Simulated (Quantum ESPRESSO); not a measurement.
CuCl2 under changes of volume

One of the cells (29.413 Å³/atom); the others are scaled copies at fixed shape and fractional positions:

```
Cu Cl
1.0
     4.52065    0.00000    0.00000
     0.00000    4.52065    0.00000
     0.00000    0.00000    4.31771
Cu Cl
1 2
Direct
  0.00000 0.00000 0.00000
  0.00000 0.50000 0.00000
  0.50000 0.00000 0.00000
```

Measurements of this composition are mostly on another form, of space group No. 12.

| Item | Value |
| --- | --- |
| Program | Quantum ESPRESSO 7.5 |
| Functional | r2SCAN |
| Potentials or basis | SG15 PBE 1.2 |
| Cutoff | 1197 eV |
| Density cutoff | 4789 eV |
| k mesh | 3 × 3 × 3 |
| Occupations | fermi-dirac, width 0.05 eV |
| Spin | no spin polarisation |

| volume (Å³/atom) | energy over the lowest point (meV/atom) | pressure (GPa) |
| --- | --- | --- |
| 27.648 | 5.69 | 1.7 |
| 28.236 | 1.20 | 0.7 |
| 28.824 | 0.00 | -0.1 |
| 29.413 | 1.70 | -0.8 |
| 30.001 | ? | ? |
| 30.589 | 12.54 | -2.1 |
| 31.177 | 21.13 | -2.6 |

**Question.** What does the run at 30.001 Å³/atom give?

**Answer.** Energy over the lowest point 5.98 meV/atom; pressure -1.5 GPa.

Worked out: A Birch-Murnaghan fit of order 3 (a polynomial in V^(-2/3)) to the other rows has its minimum at 28.76 Å³/atom with B0 = V·E''(V) = 39 GPa and B' = 4.9 at fixed shape and positions, which overstates the stiffness. It gives 5.98 meV/atom at 30.001 Å³/atom, against the run's 5.98, and -dE/dV = -1.5 GPa, against -1.5.

Energies are extrapolated to zero smearing.

Caveats: all runs use coarse meshes; the potentials were made for another functional, which shifts forces and pressure; this potential file gives levels or pressures that part from those of other sets; an odd number of electrons without spin polarisation forces a metal; a magnetic or distorted state may lie lower; the run has no spin polarisation.

Run times: 7 timed runs behind this (r2SCAN single point; inputs of 3 atoms) took 2.5 to 3.2 min of wall time each (median 2.8 min), on 2 MPI ranks of AMD EPYC 7R43 (Zen 3). Launch command: `OMP_NUM_THREADS=1 mpirun -n 2 pw.x -nk 2 -in pw.in > pw.out`. The hosts were shared with other jobs.
